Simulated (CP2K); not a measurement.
The system is Te2W.

```
W Te
1.0
     3.49600    0.00000    0.00000
     0.00000    6.28200    0.00000
     0.00000    0.00000   14.07000
W Te
4 8
Cartesian
  0.0000 5.6569 7.0350
  1.7480 0.6251 0.0000
  1.7480 3.4011 7.2446
  0.0000 2.8809 0.2096
  1.7480 5.0269 5.0652
  0.0000 1.2551 12.1002
  0.0000 5.3504 1.5575
  1.7480 0.9316 8.5925
  1.7480 2.2358 2.1823
  0.0000 4.0462 9.2173
  0.0000 1.8475 5.6772
  1.7480 4.4345 12.7122
```

Base run:

| Quantity | Value |
| --- | --- |
| Program | CP2K 2026.2 |
| Functional | PBEsol |
| Potentials or basis | GTH_POTENTIALS W GTH-PBE-q14, Te GTH-PBE-q6; DZVP-MOLOPT-SR-GTH basis |
| Density cutoff | 6123 eV |
| k mesh | 6 × 4 × 2 |
| Occupations | fermi-dirac, width 0.05 eV |
| Spin | no spin polarisation |
| Hubbard terms | W d U = 4.0 eV |

Its results: band gap on the k mesh 0.14 eV, indirect (least direct gap 0.16 eV); largest force 0.570 eV/Å.

Q: The run is repeated on the same cell with these changes: hubbard terms from W d U = 4.0 eV to none. What comes out?

A: Band gap on the k mesh none (metal or under the smearing width); largest force 0.391 eV/Å.

The U term pushes filled and empty states of the shell apart.

Caveats: the potentials were made for another functional, which shifts forces and pressure; the basis of atomic orbitals isn't converged, which shifts pressures, moduli and gaps; this program's U acts on Mulliken populations of all basis functions of the shell, so it isn't the U of plane-wave codes (some runs); energies scatter by some meV and the pressure isn't listed (some runs); spin-orbit coupling is left out, which moves the levels of the heavy elements (some runs).

A k mesh can miss the band edges.

Wall time of the runs with 12 atoms in the input: PBEsol single point, 91 s; PBEsol+U single point, 2.2 min. They ran on one thread of Arm Neoverse V1. Launch command: `OMP_NUM_THREADS=1 cp2k.psmp -i te2w_scf.inp -o te2w_scf.out`. Each time covers all that its run computed. The hosts were shared, so the times are rough.
